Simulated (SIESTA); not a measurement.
Runs of SIESTA 5.4.2 on TaC. The structure is cubic, space group Fm-3m (No. 225). Conventional cell: a = 4.446 Å, b = 4.446 Å, c = 4.446 Å, α = 90.00°, β = 90.00°, γ = 90.00°. Ta (site symmetry m-3m) has 6 C at 2.22 Å as nearest neighbours. Around C (site symmetry m-3m) lie 6 Ta at 2.22 Å. 

| task | level | potentials or basis | U | hubbard projector method | U from the first cycle | broadening (eV) | window from (eV) | window to (eV) | gap on the mesh (eV) | pressure (GPa) |
| --- | --- | --- | --- | --- | --- | --- | --- | --- | --- | --- |
| density of states | PBE+U | PseudoDojo 0.4 standard (PBE files), DZP (energy shift 0.003 Ry; two zetas on semicore shells) | Ta d U = 8 eV | 1 | yes | 0.1 eV | -25 eV | 10 eV | none | 14.6 |
| single point | PBE | PseudoDojo 0.4 standard (PBE files), DZ (energy shift 0.003 Ry; two zetas on semicore shells) | - | - | - | - | - | - | none | (a) |
| single point | PBE | PseudoDojo 0.4 standard (PBE files), SZP (energy shift 0.003 Ry) | - | - | - | - | - | - | none | 10.3 |
| density of states | PBE | PseudoDojo 0.4 standard (PBE files), DZP (energy shift 0.003 Ry; two zetas on semicore shells) | - | 1 | yes | 0.1 eV | -25 eV | 10 eV | none | 10.4 |
| single point | PBE | PseudoDojo 0.4 standard (PBE files), DZDP (energy shift 0.003 Ry; two zetas on semicore shells) | - | - | - | - | - | - | none | 9.8 |
| density of states | PBE+U | PseudoDojo 0.4 standard (PBE files), DZP (energy shift 0.003 Ry; two zetas on semicore shells) | Ta d U = 2 eV | 1 | yes | 0.1 eV | -25 eV | 10 eV | none | 10.9 |
| single point | PBE | PseudoDojo 0.4 standard (PBE files), TZP (energy shift 0.003 Ry; two zetas on semicore shells) | - | - | - | - | - | - | none | 8.7 |
| single point | PBE | PseudoDojo 0.4 standard (PBE files), DZP (energy shift 0.003 Ry; two zetas on semicore shells) | - | - | - | - | - | - | none | 10.4 |
| single point | PBE | PseudoDojo 0.4 standard (PBE files), TZDP (energy shift 0.003 Ry; two zetas on semicore shells) | - | - | - | - | - | - | none | (b) |
| single point | PBE | PseudoDojo 0.4 standard (PBE files), SZ (energy shift 0.003 Ry) | - | - | - | - | - | - | none | 6.2 |
| density of states | PBE+U | PseudoDojo 0.4 standard (PBE files), DZP (energy shift 0.003 Ry; two zetas on semicore shells) | Ta d U = 4 eV | 1 | yes | 0.1 eV | -25 eV | 10 eV | none | 11.6 |
| density of states | PBE+U | PseudoDojo 0.4 standard (PBE files), DZP (energy shift 0.003 Ry; two zetas on semicore shells) | Ta d U = 6 eV | 1 | yes | 0.1 eV | -25 eV | 10 eV | none | 12.7 |

Alike in all rows: no spin polarisation; cell as given; k mesh 10 × 10 × 10; smearing fermi-dirac 0.05 eV; grid cutoff 800 Ry; energy shift 0.003 Ry.

Task: Fill in the values left out.

Result: (a) 13.3; (b) 8.8.

Caveats: short orbitals over semicore shells can move pressures by several GPa; the basis of atomic orbitals isn't converged, which shifts pressures, moduli and gaps; U without spin polarisation on a metal has little footing (some runs); the U is typed as a test and isn't derived for this compound (some runs); the basis has no polarisation orbitals (some runs).

A k mesh can miss the band edges, and the runs leave out spin-orbit coupling on Ta.

A gap of «none» marks a metal or a gap under the smearing width.

Run times: 12 timed runs behind this (inputs of 2 atoms) took 19 s to 12 min of wall time each (median 2 min), on one thread of Arm Neoverse V1. Launch command of the longest: `siesta < TaC.fdf > TaC.out 2>&1`. The hosts were shared with other jobs, which can slow a run.
